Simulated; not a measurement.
# Point defect: Ag on a Ga site in GaAs

These are results of DFT r2SCAN, scalar-relativistic, plane waves, PAW, not measurements. Run with 500 eV cutoff, 2×2×2 k-mesh, shifted by half a step, Gaussian smearing of 0.01 eV, collinear spin in charge -1 alone.

Host crystal, relaxed:

```
CELL_PARAMETERS angstrom
0.00000 2.83306 2.83306
2.83306 0.00000 2.83306
2.83306 2.83306 0.00000
ATOMIC_POSITIONS crystal
Ga 0.00000 0.00000 0.00000
As 0.75000 0.75000 0.75000
```

Supercell of 32 atoms, rows in host cell vectors: 1 1 1; 1 1 -3; -3 1 1. Atoms relax at the host's cell from a start displaced at random by 0.06 Å near the defect, so other minima may exist. The cell is small, so energies carry finite-size errors of tenths of an eV. The host's Kohn–Sham gap is 0.96 eV.

With moments and this functional the run may sit in a state above the lowest one.

Defect: Ag on a Ga site at (0.000, 0.000, 0.000) of the host cell, charge 0.

Question: Give the relaxed supercell.

Answer:
```
CELL_PARAMETERS angstrom
5.66612 5.66612 5.66612
-5.66612 -5.66612 5.66612
5.66612 -5.66612 -5.66612
ATOMIC_POSITIONS crystal
Ag 0.75075 0.25032 0.00112
Ga 0.99842 0.99876 0.99945
Ga 0.75164 0.49945 0.75054
Ga 0.00210 0.25021 0.74700
Ga 0.25095 0.00097 0.75275
Ga 0.25044 0.75027 0.00077
Ga 0.50022 0.49955 0.00207
Ga 0.74906 0.99880 0.24875
Ga 0.75042 0.75027 0.50081
Ga 0.00062 0.50182 0.50032
Ga 0.25038 0.25025 0.50074
Ga 0.50239 0.00096 0.50123
Ga 0.49855 0.74473 0.74886
Ga 0.00406 0.75578 0.25448
Ga 0.24990 0.50175 0.25094
Ga 0.49666 0.25030 0.25242
As 0.75435 0.25020 0.74427
As 0.99929 0.00022 0.75012
As 0.74977 0.50029 0.49970
As 0.00040 0.25029 0.49675
As 0.25438 0.00425 0.50472
As 0.25156 0.75080 0.75195
As 0.50035 0.49622 0.75072
As 0.74635 0.98957 0.99670
As 0.75097 0.74980 0.25143
As 0.00713 0.51101 0.25755
As 0.24638 0.25026 0.25076
As 0.49975 0.00028 0.24958
As 0.50151 0.75072 0.50177
As 0.00105 0.74975 0.00134
As 0.24930 0.50027 0.00009
As 0.49392 0.25023 0.00468
```
Around the defect: 4 As at 2.53 Å. The run ended with a moment of 0.00 μB (no spin polarisation).

Cost: 3 runs of about 68 core-minutes in all, on Intel Xeon Platinum 8488C (Sapphire Rapids) (shared hosts).